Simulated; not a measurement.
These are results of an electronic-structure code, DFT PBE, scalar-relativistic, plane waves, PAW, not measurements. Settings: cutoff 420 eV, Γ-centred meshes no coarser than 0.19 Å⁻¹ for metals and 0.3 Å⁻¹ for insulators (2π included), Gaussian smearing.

Temperature and zero-point effects are left out. The comparison covers the computed candidates alone. For metals, differences of a few meV/atom aren't resolved. No run is spin-polarised.

7 distinct structures were compared, and 4 of them are shown here.

Question: Which of these relaxed structures of SnO₂ is the lowest in energy?
A.

```cif
data_structure
_symmetry_space_group_name_H-M 'Pa-3'
_symmetry_Int_Tables_number 205
_cell_length_a 5.1698
_cell_length_b 5.1698
_cell_length_c 5.1698
_cell_angle_alpha 90.000
_cell_angle_beta 90.000
_cell_angle_gamma 90.000
_cell_volume 138.17
loop_
_atom_site_label
_atom_site_type_symbol
_atom_site_symmetry_multiplicity
_atom_site_Wyckoff_symbol
_atom_site_fract_x
_atom_site_fract_y
_atom_site_fract_z
_atom_site_occupancy
Sn1 Sn 4 a 0.00000 0.50000 0.50000 1
O1 O 8 c 0.33909 0.16091 0.83909 1
```

B.

```cif
data_structure
_symmetry_space_group_name_H-M 'I4_1/amd:1'
_symmetry_Int_Tables_number 141
_cell_length_a 4.0523
_cell_length_b 4.0523
_cell_length_c 10.3628
_cell_angle_alpha 90.000
_cell_angle_beta 90.000
_cell_angle_gamma 90.000
_cell_volume 170.17
loop_
_atom_site_label
_atom_site_type_symbol
_atom_site_symmetry_multiplicity
_atom_site_Wyckoff_symbol
_atom_site_fract_x
_atom_site_fract_y
_atom_site_fract_z
_atom_site_occupancy
Sn1 Sn 4 a 0.00000 0.50000 0.25000 1
O1 O 8 e 0.50000 0.50000 0.29759 1
```

C.

```cif
data_structure
_symmetry_space_group_name_H-M 'P3_221'
_symmetry_Int_Tables_number 154
_cell_length_a 5.4728
_cell_length_b 5.4728
_cell_length_c 6.3818
_cell_angle_alpha 90.000
_cell_angle_beta 90.000
_cell_angle_gamma 120.000
_cell_volume 165.54
loop_
_atom_site_label
_atom_site_type_symbol
_atom_site_symmetry_multiplicity
_atom_site_Wyckoff_symbol
_atom_site_fract_x
_atom_site_fract_y
_atom_site_fract_z
_atom_site_occupancy
Sn1 Sn 3 a 0.44249 0.00000 0.66667 1
O1 O 6 c 0.31755 0.39084 0.25009 1
```

D.

```cif
data_structure
_symmetry_space_group_name_H-M 'P4_2/mnm'
_symmetry_Int_Tables_number 136
_cell_length_a 4.8274
_cell_length_b 4.8274
_cell_length_c 3.2383
_cell_angle_alpha 90.000
_cell_angle_beta 90.000
_cell_angle_gamma 90.000
_cell_volume 75.46
loop_
_atom_site_label
_atom_site_type_symbol
_atom_site_symmetry_multiplicity
_atom_site_Wyckoff_symbol
_atom_site_fract_x
_atom_site_fract_y
_atom_site_fract_z
_atom_site_occupancy
Sn1 Sn 2 a 0.00000 0.00000 0.00000 1
O1 O 4 g 0.80658 0.80658 0.50000 1
```

Answer: D. The P4_2/mnm (No. 136) one; the nearest of the others lies 57 meV/atom higher.

Wall-clock times, where recorded: PBE cell relaxation (15 runs, 2 to 12 atoms), 6.5 s to 2.9 min each on 1 to 4 threads; PBE relaxation (2 atoms), 87 s on one thread. They ran on various Arm Neoverse and Intel Xeon processors (where recorded). Launch command of the longest: `dft run input.yaml --threads 2 --pin off --max-ram 5120MiB --backend cpu --events-out ev --progress --plain --runs-dir out`. This isn't a like-for-like benchmark. Some hosts were shared, so the times are rough. The program was a development build.
